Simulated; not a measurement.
## GaP: a vibration from a frozen displacement

These are results of DFT PBE, scalar-relativistic, plane waves, PAW, not measurements. Cutoff 420 eV, Γ-centred 6×6×6 k-points, Gaussian smearing of 0.05 eV. No spin polarisation. Energies are free energies at this smearing, counted from the undisturbed cell; pressure is positive in compression.

Zero of the scan (relaxed at this level):

```
Ga P
1.0
     5.50507    0.00000    0.00000
     0.00000   -5.50507    0.00000
     0.00000    0.00000   -5.50507
Ga P
4 4
Direct
  0.00000 0.00000 0.00000
  0.50000 0.50000 0.00000
  0.50000 0.00000 0.50000
  0.00000 0.50000 0.50000
  0.75000 0.75000 0.75000
  0.25000 0.25000 0.75000
  0.25000 0.75000 0.25000
  0.75000 0.25000 0.25000
```

Atom 5 (P) is moved by x along the Cartesian unit vector (0.577, -0.577, -0.577); the cell and all other atoms stay fixed. The cell's volume is 166.84 Å³; the moved atoms weigh 30.974 u together and the others 371.813 u.

```
  x (Å)  ΔE (meV/cell) total force on the moved atoms along the move (eV/Å) pressure (GPa)
-0.2000         188.48                                                1.7114          0.3475
-0.1500         110.98                                                1.3789          0.2264
-0.1000          51.61                                                0.9855          0.1315
 0.0000           0.00                                                0.0000          0.0468
 0.0500          14.77                                               -0.6045          0.0720
 0.1500         145.87                                               -2.0824          0.3013
 0.2000         271.99                                               -2.9828          0.5260
```

Task: What frequency belongs to this motion?

Result: The force constant is k = −dF/dx = 11.345 eV/Å², from the parabola through x = -0.1000, 0 and 0.0500. In every cell the moved atoms swing against the rest, so the mass is μ = m₁m₂/(m₁ + m₂) = 28.592 u, and ν̃ = 521.5 cm⁻¹ × √(|k|/μ) = 328 cm⁻¹. Steps this long are already anharmonic: the energies of the same points give k = 10.821 eV/Å², so the harmonic k is uncertain by that gap or more. The pattern needn't be a normal mode: ν̃² is then a weighted mean of the squared nonzero frequencies at the zone centre of this cell, taken without macroscopic field, so it lies between the lowest and the highest of them.

Task: How far does the harmonic law reach?

Result: At x = -0.200 Å, kx²/2 = 226.90 meV against the computed 188.48 meV (-16.9 %): the well softens in this direction at large amplitude.

The asymmetry of the well follows from the tetrahedral bonding. Positive x pushes P straight at one Ga neighbour, shortening that bond against steep short-range repulsion, while negative x stretches it and moves P towards the open side of its site. The energy therefore reaches 271.99 meV at one end of the scan but only 188.48 meV at the other. Their mean lies close to the harmonic 226.90 meV, so the deviation is mainly a cubic term, which a site without inversion symmetry allows, and not a general softening. The harmonic force constant itself is isotropic at such a site.

Pressure rises for either sign of x, so the displacement costs less energy in a larger cell; this suggests that the restoring force weakens on expansion.

The 328 cm⁻¹ shouldn't be read as the Raman optical phonon of GaP. Moving one P while the other P atoms stay fixed mixes the zone-centre optical mode with folded zone-boundary modes, including softer acoustic ones, which probably explains why the value lies below the familiar optical frequencies.

Time and hardware: 7 of the runs behind this (PBE single point; inputs of 8 atoms) needed 17 to 40 s of wall time each (median 33 s), on one thread of Intel Xeon Platinum 8259CL (Skylake/Cascade Lake). Launch command: `dft run input.yaml --threads 1 --pin off --max-ram 2560MiB --backend cpu --events-out ev --progress --plain --runs-dir out`. The hosts were shared with other jobs. The program was a development build.
